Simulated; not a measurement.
# ZrO2: field gradients as cell or settings change, part 2 of 4

More tests of how the quadrupolar parameters of ZrO2 respond to changes of cell, atoms or settings. The cell is a refined structure from the COD. Its positions were relaxed in an earlier run. Planned: z stretched by -2 %, ions relaxed; z stretched by -1 %, ions relaxed; z stretched by +1 %, ions relaxed; z stretched by +2 %, ions relaxed.

DFT, PBE, plane-wave PAW, default files, scalar-relativistic, frozen cores. Earlier steps stand in the parts before.

## (3) Z stretched by -1 %, ions relaxed

input.yaml reads:

```yaml
crystal:
  lattice:
    - [3.5961, 0.0, 0.0]
    - [0.0, 3.5961, 0.0]
    - [0.0, 0.0, 5.12523]
  atoms:
    - { symbol: Zr, position: [0.0, 0.0, 0.0] }
    - { symbol: Zr, position: [0.5, 0.5, 0.5] }
    - { symbol: O, position: [0.0, 0.5, 0.2011906784] }
    - { symbol: O, position: [0.0, 0.5, 0.7011906784] }
    - { symbol: O, position: [0.5, 0.0, 0.2988093216] }
    - { symbol: O, position: [0.5, 0.0, 0.7988093216] }
kpoints:
  mp_grid: { grid: [8, 8, 6] }
scf:
  occupations: { method: fermi_dirac, width: 0.02 }
hamiltonian:
  xc: pbe
  pseudopotentials: { kind: paw, frozen_core: stored }
output:
  forces: true
  stress: true
  populations: true
  efg: { quadrupole_moments_barn: { Zr: -0.176, O: -0.02558 } }
relax:
  f_tol: 0.02
  max_steps: 60
```

Run with:

```sh
$ dft run input.yaml --threads 1 --pin off --max-ram 3072MiB --backend cpu --events-out ev --progress --plain --runs-dir out
```

Log:

```text
Warning: output.stress: scf.convergence.dr2_threshold = 1e-7 eV (the SCF's general default) is looser than the 6e-10 eV advised for a printed stress (1e-10 eV for each atom of the cell: 6). What an SCF threshold leaves in a stress goes as its square root, and in the free energy as the threshold itself, and one threshold admits the most on a small cell: of the crystals measured, under no hybrid functional and no lock of the moments, on runs that ended without the residual-converged pass, on stresses that held no estimate of that error, the worst erred by over 100 MPa in a component at 1e-7 eV an atom and by under 5 at 1e-10. Every solve of this run answers to scf.convergence.dr2_threshold, and the tensor of one is reported: a single SCF on the reported geometry and on this run's grids (its basis.xc_grid and basis.ecutrho_ratio typed), with scf.convergence.dr2_threshold at 6e-10 eV or tighter, prints it and tightens no other solve. Else set scf.convergence.dr2_threshold to 6e-10 eV or tighter. The threshold is an SCF's pass mark: one that does not reach it within its budget of iterations ends unconverged, or closes short of it on a stop that the run arms, and scf.convergence.dr2_threshold's page says what that costs each kind of run
Warning: RAYON_NUM_THREADS=1 ignored (pool sized by the plan → 1); use --threads N
Zr: output.efg is read without spin–orbit coupling, which moves field gradients at and beside such atoms by some per cent and up to a factor of two; PAW files take it under magnetization.noncollinear and magnetization.spin_orbit
Engine: dft, x86_64-unknown-linux-gnu
Pseudopotentials: kind: paw
Pseudopotential: Zr, paw, valence charge 12, recommended cutoff 420 eV (normal), Zr.paw
Pseudopotential: O, paw, valence charge 6, recommended cutoff 420 eV (normal), O.paw
Functional definition: PBE
  parameter kappa = 0.804
  parameter beta = 0.06672455060314922
  exchange = pbe_x(kappa = kappa, mu = beta*pi^2/3)
  correlation = pbe_c(beta = beta)
Crystal: 6 atoms, lattice volume = 66.279 Å³
Basis set: ecut = 420 eV, 1281 PW (Γ), exchange–correlation on 50×50×72 points (8 copies of the dense FFT grid, shifted against one another)
Bands: 30, of which v1, the nominal top of the filled ones, is band 24 counted from 1 (23 counted from 0)
Symmetry: 16 space group operations
Space group: P42/nmc (ITA 137), of the structure as read, at distance tolerance 4.0e-5 Å
k-points: 60 of 384
Non-local potential: Zr, projectors of the file, l = 0: 3, l = 1: 2, l = 2: 2, l = 3: 2
Non-local potential: O, projectors of the file, l = 0: 2, l = 1: 2, l = 2: 1
PAW form: soft (Blöchl's): semilocal exchange-correlation on the pseudo side does not see the compensation charge
PAW one-centre angular grid: Zr, 590 points (default); XC on 64 Gauss nodes
PAW one-centre angular grid: O, 110 points (default); XC on 64 Gauss nodes
Initial density: superposition of atomic densities (neutral atoms: chi_scale 0, normalization atom), corrected by the library's trained network
Initial wavefunctions: pseudopotential atomic-orbital guess
Functional: x = pbe(κ = 0.804, μ = 0.2195149727645171), c = pbe(β = 0.06672455060314922)
SCF iter   1: F=—  HF=-10647.767914 eV  |F-HF|=—  |Δ(HF+E_count)|=         —  Δρ=3.33e-3  dr2=1.63e-3  ethr=1.77e-3  ⟨swp⟩=5.8  Hψ=7480  notcnv=0
preconditioner: auto → Resta (q_TF=auto, 2.585 Å⁻¹)  ε∞=4.2  [insulator: Δε(μ)=3.934 eV  Ē_g=16.834 eV  σ=0.020 eV  W_gap=1.00  n_scr=20 (ndim 8)  ℏωp=30.3 eV  f_vac=0.018  D(μ)=0.00/eV (n_scr^D=0)  ε∞_Penn≈4.2]
SCF iter   2: F=—  HF=-10647.767666 eV  |F-HF|=—  |Δ(HF+E_count)|=   2.48e-4  Δρ=1.71e-3  dr2=4.41e-4  ethr=3.41e-6  ⟨swp⟩=2.1  Hψ=3787  notcnv=0  defer=63
SCF iter   3: F=—  HF=-10647.767920 eV  |F-HF|=—  |Δ(HF+E_count)|=   2.54e-4  Δρ=2.84e-4  dr2=3.24e-5  ethr=9.19e-7  ⟨swp⟩=2.4  Hψ=2966  notcnv=0  defer=63
iter 4 did not close the SCF: its close was put off for the readings that it lacked (scf_convergence_deferred on its scf_iter line)
SCF iter   4: F=-10647.767919 eV  HF=-10647.767918 eV  |F-HF|=9.80e-7  |Δ(HF+E_count)|=   2.50e-6  Δρ=7.97e-5  dr2=2.03e-6  ethr=6.75e-8  ⟨swp⟩=2.0  Hψ=2640  notcnv=0  defer=63
iter 5 did not close the SCF: its close was put off for the readings that it lacked (scf_convergence_deferred on its scf_iter line)
SCF iter   5: F=-10647.767919 eV  HF=-10647.767919 eV  |F-HF|=4.95e-8  |Δ(HF+E_count)|=   1.54e-6  Δρ=1.58e-5  dr2=6.59e-8  ethr=4.24e-9  ⟨swp⟩=2.6  Hψ=2960  notcnv=0  defer=63
SCF iter   6: F=-10647.767919 eV  HF=-10647.767919 eV  |F-HF|=4.21e-9  |Δ(HF+E_count)|=   5.92e-8  Δρ=4.47e-6  dr2=4.05e-9  ethr=1.37e-10  ⟨swp⟩=1.4  Hψ=4947  notcnv=0
SCF 1 converged in 6 iterations: F = -10647.767919 eV  dr2 = 4.05e-9
relax step   1: F+E_penalty+E_count = -10647.76791918 eV  Δ(F+E_penalty+E_count) = +0.000e0 eV  max|allowed force component| = 7.794e-2 eV/Å  Δτ_max = 0.0000 Å  (6 SCF iters, dr2 threshold 1.00e-5 eV, accepted)
Initial density: handed on by an earlier stage of this run
Initial wavefunctions: those handed on with the density
iter 1 solved again at ethr=3.70e-7 eV; its pass at ethr=3.10e-3 eV (dr2=1.78e-4 eV) is discarded
SCF iter   1: F=—  HF=-10647.769334 eV  |F-HF|=—  |Δ(HF+E_count)|=         —  Δρ=6.15e-4  dr2=1.84e-4  ethr=3.70e-7  ⟨swp⟩=2.0  Hψ=5452  notcnv=0  defer=120
preconditioner: auto → Resta (q_TF=auto, 2.585 Å⁻¹)  ε∞=4.2  [insulator: Δε(μ)=3.935 eV  Ē_g=16.825 eV  σ=0.020 eV  W_gap=1.00  n_scr=20 (ndim 8)  ℏωp=30.3 eV  f_vac=0.018  D(μ)=0.00/eV (n_scr^D=0)  ε∞_Penn≈4.2]
SCF iter   2: F=—  HF=-10647.769313 eV  |F-HF|=—  |Δ(HF+E_count)|=   2.08e-5  Δρ=3.64e-4  dr2=5.83e-5  ethr=3.70e-7  ⟨swp⟩=2.0  Hψ=2214  notcnv=0  defer=120
SCF iter   3: F=—  HF=-10647.769310 eV  |F-HF|=—  |Δ(HF+E_count)|=   3.79e-6  Δρ=1.86e-4  dr2=1.78e-5  ethr=1.21e-7  ⟨swp⟩=2.0  Hψ=2640  notcnv=0  defer=120
SCF iter   4: F=—  HF=-10647.769306 eV  |F-HF|=—  |Δ(HF+E_count)|=   3.66e-6  Δρ=2.34e-5  dr2=1.94e-7  ethr=3.71e-8  ⟨swp⟩=2.0  Hψ=2638  notcnv=0  defer=120
SCF iter   5: F=-10647.769306 eV  HF=-10647.769306 eV  |F-HF|=7.44e-9  |Δ(HF+E_count)|=   1.75e-7  Δρ=3.16e-6  dr2=5.41e-9  ethr=2.08e-10  ⟨swp⟩=4.0  Hψ=6183  notcnv=0
SCF 2 converged in 5 iterations: F = -10647.769306 eV  dr2 = 5.41e-9
relax step   2: F+E_penalty+E_count = -10647.76930611 eV  Δ(F+E_penalty+E_count) = -1.387e-3 eV  max|allowed force component| = 5.300e-2 eV/Å  Δτ_max = 0.0053 Å  (5 SCF iters, accepted)
SCF iter   1: F=—  HF=-10647.770587 eV  |F-HF|=—  |Δ(HF+E_count)|=         —  Δρ=1.32e-3  dr2=8.36e-4  ethr=1.74e-5  ⟨swp⟩=2.1  Hψ=3962  notcnv=0  defer=120
preconditioner: auto → Resta (q_TF=auto, 2.585 Å⁻¹)  ε∞=4.2  [insulator: Δε(μ)=3.942 eV  Ē_g=16.809 eV  σ=0.020 eV  W_gap=1.00  n_scr=20 (ndim 8)  ℏωp=30.3 eV  f_vac=0.018  D(μ)=0.00/eV (n_scr^D=0)  ε∞_Penn≈4.2]
SCF iter   2: F=—  HF=-10647.770500 eV  |F-HF|=—  |Δ(HF+E_count)|=   8.71e-5  Δρ=7.79e-4  dr2=2.67e-4  ethr=1.74e-6  ⟨swp⟩=1.0  Hψ=2280  notcnv=0  defer=120
SCF iter   3: F=—  HF=-10647.770496 eV  |F-HF|=—  |Δ(HF+E_count)|=   3.68e-6  Δρ=4.01e-4  dr2=8.27e-5  ethr=5.57e-7  ⟨swp⟩=2.0  Hψ=2640  notcnv=0  defer=120
SCF iter   4: F=—  HF=-10647.770557 eV  |F-HF|=—  |Δ(HF+E_count)|=   6.09e-5  Δρ=5.31e-5  dr2=9.41e-7  ethr=1.72e-7  ⟨swp⟩=2.0  Hψ=2634  notcnv=0  defer=120
SCF iter   5: F=-10647.770558 eV  HF=-10647.770558 eV  |F-HF|=2.96e-8  |Δ(HF+E_count)|=   8.30e-7  Δρ=9.69e-6  dr2=3.88e-8  ethr=2.08e-10  ⟨swp⟩=4.7  Hψ=6483  notcnv=0
SCF 3 converged in 5 iterations: F = -10647.770558 eV  dr2 = 3.88e-8
relax step   3: F+E_penalty+E_count = -10647.77055768 eV  Δ(F+E_penalty+E_count) = -1.252e-3 eV  max|allowed force component| = 3.202e-3 eV/Å  Δτ_max = 0.0113 Å  (5 SCF iters, accepted)
NSCF: frozen V_eff on 60 k-points
the band table was solved once a step of the walk had ended and its energy, with any forces and stress, was formed, with the checks that follow a solve (8638 applications of the Hamiltonian). They found nothing against the state; the energy, forces and stress were not computed again (output.eigenvalues in the input reference)
SCF converged after 5 iterations
Free energy (F): -10647.770558 eV
Harris-Foulkes:  -10647.770558 eV  (|F-HF|=2.96e-8)
Internal energy: -10647.770558 eV  (E = F + TS)
E sigma→0 (E₀):  -10647.770558 eV
Fermi energy:    13.537549 eV
--- Per-component energies (eV) ---
  E_band       = -128.239169
  E_kinetic    = 1378.218327
  E_local      = -2309.842458  (includes V_loc(G=0)·N_el)
  E_nonlocal   = 342.967891
  E_hartree    = 763.699602
  E_xc         = -624.589383
  E_vxc        = -766.563604  (∫ρ·V_xc dr)
  E_paw        = -6538.138368  (= ΣΔE_a)
  E_vpaw       = -300.424910  (= ΣTr[D̂ρ^β])
  E_aug_tail   = 0.010052  (compensation charges beyond the density's cutoff)
  E_ewald      = -3660.096221
  E_smearing   = -0.000000  (= −TS)
  E_closure    = 0.000000  (closes the sum)
  Σ components = -10647.770558   (vs F -10647.770558, Δ=0.00e0)
--- Forces (eV/Å), atoms counted from 1 ---
  atom   1  Zr    -0.00000000     0.00000000     0.00000000
  atom   2  Zr     0.00000000     0.00000000    -0.00000000
  atom   3  O      0.00000000     0.00000000     0.00320201
  atom   4  O     -0.00000000     0.00000000     0.00320201
  atom   5  O     -0.00000000     0.00000000    -0.00320201
  atom   6  O      0.00000000     0.00000000    -0.00320201
  max |Σ_I F_I| component: 2.08e-17 eV/Å
--- Stress (GPa, compression-positive) ---
        6.042175       0.000000      -0.000000
        0.000000       6.042175       0.000000
       -0.000000       0.000000      10.006254
  P = ⅓ Tr σ = 7.3635 GPa (73.635 kbar)
--- PAW observables at the nuclei: V_zz in 10²¹ V/m², potentials from the cell's mean, atoms counted from 1 ---
  atom   1  Zr V_zz =    +4.914763   η = 0.0000   by run symmetry: allowed   C_q = -20.9156 MHz
            electrostatic potential = -5926.578962 V   contact ρ = none
  atom   2  Zr V_zz =    +4.914763   η = 0.0000   by run symmetry: allowed   C_q = -20.9156 MHz
            electrostatic potential = -5926.578962 V   contact ρ = none
  atom   3  O  V_zz =    +1.049180   η = 0.1733   by run symmetry: allowed   C_q = -0.6489 MHz
            electrostatic potential = -628.941400 V   contact ρ = none
  atom   4  O  V_zz =    +1.049180   η = 0.1733   by run symmetry: allowed   C_q = -0.6489 MHz
            electrostatic potential = -628.941400 V   contact ρ = none
  atom   5  O  V_zz =    +1.049180   η = 0.1733   by run symmetry: allowed   C_q = -0.6489 MHz
            electrostatic potential = -628.941400 V   contact ρ = none
  atom   6  O  V_zz =    +1.049180   η = 0.1733   by run symmetry: allowed   C_q = -0.6489 MHz
            electrostatic potential = -628.941400 V   contact ρ = none
--- Band table (eV; the first three rows and the last of 60) ---
  k-point 0: bands = ["-35.9039", "-35.8439", "-14.5014", "-13.9356", "-13.9356", "-13.7970", "-13.7686", "-13.7686", "-6.1598", "-4.9370", "-4.1579", "-3.8774", "6.3947", "6.7529", "6.8972", "6.8972", "8.9949", "8.9949", "10.2071", "10.2071", "11.0559", "11.3362", "11.3362", "11.4469", "15.4765", "16.0486", "16.6012", "16.7980", "18.2367", "18.5393"]
  k-point 1: bands = ["-35.8999", "-35.8479", "-14.4603", "-13.9246", "-13.9246", "-13.8518", "-13.7799", "-13.7799", "-6.0330", "-4.8747", "-4.3103", "-3.9548", "6.6358", "6.9767", "6.9767", "7.0189", "8.6756", "8.6756", "10.4757", "10.4757", "10.5843", "11.0303", "11.3605", "11.3605", "15.5509", "16.1613", "16.6451", "16.6908", "18.5919", "18.9239"]
  k-point 2: bands = ["-35.8889", "-35.8589", "-14.3443", "-13.9946", "-13.8945", "-13.8945", "-13.8106", "-13.8106", "-5.6855", "-4.7014", "-4.6987", "-4.1671", "7.2123", "7.2123", "7.3190", "7.7590", "8.1235", "8.1235", "9.5178", "10.0174", "10.8507", "10.8507", "11.4084", "11.4084", "15.7623", "16.4154", "16.4343", "16.7333", "19.3522", "19.7633"]
  k-point 59: bands = ["-35.8397", "-35.8397", "-14.2957", "-14.2957", "-14.2957", "-14.2957", "-13.9527", "-13.9527", "-4.3489", "-4.3489", "-4.3489", "-4.3489", "7.2093", "7.2093", "7.5287", "7.5287", "9.6704", "9.6704", "9.6704", "9.6704", "10.0719", "10.0719", "11.4331", "11.4331", "16.6577", "16.6577", "17.1094", "17.1094", "18.0836", "18.0836"]
--- Relaxed structure (3 steps of the walk, 3 accepted, 0 SCFs on fresh bases) ---
  F+E_penalty+E_count = -10647.77055768 eV   max|allowed force component| = 3.202e-3 eV/Å
  atoms:
    - { symbol: Zr, position: [-1.3389018272484327e-34, 4.4630060908281093e-36, -1.1282247990020666e-19] }
    - { symbol: Zr, position: [0.49999999999999994, 0.49999999999999994, 0.5] }
    - { symbol: O, position: [8.200773691896651e-35, 0.49999999999999994, 0.2044279516521181] }
    - { symbol: O, position: [5.188244580587677e-35, 0.49999999999999994, 0.7044279516521181] }
    - { symbol: O, position: [0.49999999999999994, -8.92601218165622e-36, 0.29557204834788187] }
    - { symbol: O, position: [0.49999999999999994, 4.4630060908281093e-36, 0.7955720483478818] }
--- Löwdin populations: 6 sites ---
  site symbol       q [e]
     0     Zr     10.5545
     1     Zr     10.5545
     2      O      6.6730
     3      O      6.6730
     4      O      6.6730
     5      O      6.6730
  spilling = 0.004146 (of n_electrons = 48.000000)
```

It took 61 s on 1 thread of Intel Xeon at 2.50GHz (Skylake/Cascade Lake), shared host; peak memory 0.43 GiB.

The steps of the relaxation:

```csv
step,energy change (eV),largest force component (eV/Å)
1,0.0000,0.078
2,-0.0014,0.053
3,-0.0026,0.003
```

Atom 6 and its like (O) moved farthest, 0.017 Å; the mean move was 0.011 Å.

At the end: gap on the mesh 3.93 eV, largest force 0.003 eV/Å, pressure 7.4 GPa.

What changed since step 2 (V_zz in 10²¹ V/m²):

```csv
site,atoms,"V_zz, step 2","V_zz, step 3","η, step 2","η, step 3"
Zr,"1, 2",4.74,4.91,0.00,0.00
O,"3, 4, 5, …",1.17,1.05,0.36,0.17
```

The sizes of the gradients above 0.15 moved by 11 % at O (1.17 to 1.05). With rigid cores the core electrons don't respond to the crystal's field.

(Part 2 of 4 ends here.)
